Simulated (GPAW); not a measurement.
A run of GPAW 26.7.0:

The input run.py:

```python
from ase.dft.bandgap import bandgap
from ase.io import read, write
from ase.units import GPa
from gpaw import GPAW, PW

atoms = read('POSCAR')

calc = GPAW(mode=PW(800),
            xc='PBE',
            kpts={'size': (8, 8, 8), 'gamma': True},
            occupations={'name': 'methfessel-paxton', 'order': 0, 'width': 0.02},
            nbands=29,
            convergence={'density': 1e-05, 'energy': 1e-05},
            maxiter=150,
            txt='gpaw.txt')
atoms.calc = calc
energy = atoms.get_potential_energy()
forces = atoms.get_forces()
stress = atoms.get_stress()
calc.write('gs.gpw')
write('result.traj', atoms)
print(f'Energy: {energy:.6f} eV')
print('Forces (eV/A):')
print(forces.round(4))
print('Stress (GPa):', (stress / GPa).round(3))
print('Fermi level:', round(calc.get_fermi_level(), 4), 'eV')
print(f'Gap: {bandgap(calc)[0]:.4f} eV, direct: {bandgap(calc, direct=True)[0]:.4f} eV')
```

Contents of POSCAR:

```
LuP
1.0
    0.0000000000      2.7618574834      2.7618574834
    2.7618574834      0.0000000000      2.7618574834
    2.7618574834      2.7618574834      0.0000000000
Lu P
1 1
Direct
    0.0000000000      0.0000000000      0.0000000000
    0.5000000000      0.5000000000      0.5000000000
```

Potentials or basis: GPAW PAW data sets (gpaw-data 1.2.1), pw.

The run is started by

```bash
$ OMP_NUM_THREADS=1 python run.py
```

Hardware: 1 thread of Arm Neoverse N1, with other jobs on the host.

Estimate the wall time of this run.

It took 67 s on 1 thread of Arm Neoverse N1 (shared host), peak memory 0.22 GiB. Counts: scf iterations 10, plane waves 2200, bands 29, k points 29.
